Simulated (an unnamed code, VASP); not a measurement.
Ga in VASP and in the unnamed code

```
Ga
1.0
    -1.28588    1.28588    1.28588
     1.28588   -1.28588    1.28588
     1.28588    1.28588   -1.28588
Ga
1
Direct
  0.00000 0.00000 0.00000
```

Alike in both runs: task relaxation of cell and atoms; functional PBE; k mesh 10 × 10 × 10; occupations gaussian, width 0.1 eV; no spin polarisation.

|  | VASP | unnamed code |
| --- | --- | --- |
| version | VASP 6.6.1 | unnamed code |
| potentials or method | VASP PAW PBE potentials, release 64 (Ga_d) | scalar-relativistic, plane waves, PAW |
| plane-wave cutoff (eV) | 600 | 420 |
| valence electrons in the cell | 13 | 13 |

|  | VASP | unnamed code | unnamed code less VASP |
| --- | --- | --- | --- |
| gap on the k mesh at the Fermi level, each at its own relaxed structure (eV) | none | none | - |
| relaxed volume (Å³/atom) | 19.01 | 18.92 | -0.097 |
| relaxed cell length with the largest relative difference (Å) | 2.912 | 2.907 | -0.0050 |
| energy change over the relaxation (meV/atom) | -4280 | -4261 | +18.4 |

A gap of «none» marks a metal or a gap that the smearing closes.

Caveats: the volume moved by over 15 % (VASP). PBE usually gives volumes a little too large and moduli too small. Zero-point motion and thermal expansion aren't in these numbers.

Run times:

|  | VASP | unnamed code |
| --- | --- | --- |
| wall time | not given | 4.9 s |
| run on | 1 core | 1 thread |
| processor | Intel Xeon Platinum 8481C (Sapphire Rapids) | Intel Xeon 6975P-C (Granite Rapids) |
| launch command | `mpirun -np 1 vasp_std > vasp.out` | `dft run input.yaml --threads 1 --pin off --max-ram 2560MiB --backend cpu --events-out ev --progress --plain --runs-dir out` |

Each run was timed once on a host shared with other jobs, which can slow it. The unnamed code's time covers its whole relaxation, of 13 steps. The unnamed code was a development build.
